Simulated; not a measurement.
**TiSi: opening a crack plane**

TiSi, Pnma, a = 6.452 Å, b = 3.622 Å, c = 4.964 Å. The structure is a Materials Project entry; whether it is the stable form wasn't checked. The program: PBEsol, PAW, 420 eV, Γ-centred 11×8×3 mesh on 16 atoms, Gaussian smearing 0.15 eV; no spin polarisation. One cut on (100) per cell of 16 atoms is opened rigidly by x, between planes of Si and Ti that stand 0.85 Å apart; y is the energy per area (17.981 Å², 1 eV/Å² = 16.02 J/m²).

```tsv
x (Å)	y (J/m²)
0.00	0.000
0.25	?
0.50	0.961
0.75	1.764
1.00	2.565
1.50	3.931
2.00	4.870
3.00	5.742
4.50	6.020
6.00	6.051
```

Task: Fit the universal binding curve y = W[1 − (1 + x/l) e^(−x/l)] to the other rows, give the peak stress, and predict the missing value.

Result: Least squares gives W = 6.11 J/m² and l = 0.689 Å. The stress dy/dx peaks at x = l with W/(e l) = 32.6 GPa, for rigid faces. At x = 0.25: x/l = 0.363, y = 0.317 J/m². The run gave 0.293 J/m², so the fit is 0.024 J/m² too high, within the rms miss on the fitted rows (0.046 J/m²).

Cost: 12 runs of about 13 core-minutes in all, on AMD EPYC 9R45 (Zen 5) (shared hosts).